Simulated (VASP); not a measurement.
Crystal: ZnCdSe2.

```
Cd Se Zn
1.0
     4.15045    0.00000    0.00000
     0.00000    4.15045    0.00000
     0.00000    0.00000    5.96197
Cd Se Zn
1 2 1
Cartesian
  0.0000 0.0000 0.0000
  2.0752 0.0000 1.6331
  0.0000 2.0752 4.3289
  2.0752 2.0752 2.9810
```

The cell comes from a database or a generator and needn't be the stable form of this composition.

Base run:

| Item | Value |
| --- | --- |
| Program | VASP 6.6.1 |
| Functional | TB-mBJ |
| Potentials or basis | VASP PAW PBE potentials, release 64 (Cd, Se, Zn) |
| Cutoff | 520 eV |
| k mesh | 5 × 5 × 4 |
| Occupations | fermi-dirac, width 0.05 eV |
| Spin | no spin polarisation |

Its results: band gap on the k mesh 2.19 eV, direct.

**Question.** After a change of settings the same cell gave: band gap on the k mesh 0.98 eV, direct. Which change was it?
A. functional from TB-mBJ to PW91
B. functional from TB-mBJ to LDA; potentials or basis from VASP PAW PBE potentials, release 64 (Cd, Se, Zn) to VASP PAW LDA potentials, release 64 (Cd, Se, Zn)
C. functional from TB-mBJ to TPSS
D. functional from TB-mBJ to SCAN

**Answer.** C.

Cost: 12 timed runs behind this (inputs of 4 atoms) took 2 to 9.2 min of wall time each (median 2.3 min), on one MPI rank of AMD EPYC 9R45 (Zen 5). Among them: LDA band structure, 2 min; SCAN band structure, 9.2 min. Launch command: `mpirun -np 1 vasp_std > vasp.out`. Each time covers all that its run computed. The hosts were shared, so the times are rough.
